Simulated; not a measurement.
# Defect calculation, host Si

Level of theory: DFT PBE, scalar-relativistic, plane waves, PAW. (420 eV cutoff, 2×2×2 k-mesh, Gaussian smearing of 0.01 eV, collinear spin in charge 0 alone)

Host crystal, relaxed:

```yaml
crystal:
  lattice:
    - [0.00000, 2.73505, 2.73505]
    - [2.73505, 0.00000, 2.73505]
    - [2.73505, 2.73505, 0.00000]
  atoms:
    - { symbol: Si, position: [0.75000, 0.75000, 0.75000] }
    - { symbol: Si, position: [0.50000, 0.50000, 0.50000] }
```

Supercell of 54 atoms, rows in host cell vectors: 0 0 -3; 0 -3 0; -3 0 0. Atoms relax at the host's cell from a start displaced at random by 0.06 Å near the defect, so other minima may exist. The cell is small, so energies carry finite-size errors of tenths of an eV. The host's Kohn–Sham gap is 0.61 eV. Atoms are taken from and returned to the elements' standard states. Charged cells are corrected for image charges with the computed static dielectric tensor (mean 13.0) and aligned with the host's potential at far atoms (alignment terms reach 0.18 eV). No band-filling term is added, and the Fermi level counts from the host's valence band top.

Spin-orbit coupling is left out, which matters for the bands and energies of heavy elements. Starting moments were lost in some runs.

The defect is a foreign atom on a Si site at (0.750, 0.750, 0.750) of the host cell.

```json
{"charge": "+1", "E_f at the valence band top (eV)": "0.51", "over the neutral state (eV)": "-0.54", "moment (μB)": "0.00", "largest move (Å)": "0.19", "atoms near the site": "4 Si at 2.56 Å"}
{"charge": "0", "E_f at the valence band top (eV)": "1.05", "over the neutral state (eV)": "0.00", "moment (μB)": "0.00", "largest move (Å)": "0.20", "atoms near the site": "4 Si at 2.57 Å"}
```

Among the charges computed the stable one is +1 at the valence band top, changing to 0 at 0.54 eV. In charge 0 the cell has partly filled bands: a level of the defect may be part filled, the carrier may sit in the host's bands, or levels may cross between the k points, so transitions that involve it are doubtful.

(1) Which element is it? Judge by the nearest distance in charge 0 and covalent radii.
A. Zr
B. As
C. Cs
D. K
E. Sb

## Answers

(1) E. The nearest neighbour is Si at 2.57 Å, and the summed covalent radii with Si are 2.30 Å for As, 3.55 Å for Cs, 3.14 Å for K, 2.50 Å for Sb, 2.86 Å for Zr, so Sb fits best. Bonds can miss such sums by a tenth of an ångström or more.

Cost: 3 runs of about 76 core-minutes in all, on AMD EPYC (Zen 3) (shared hosts).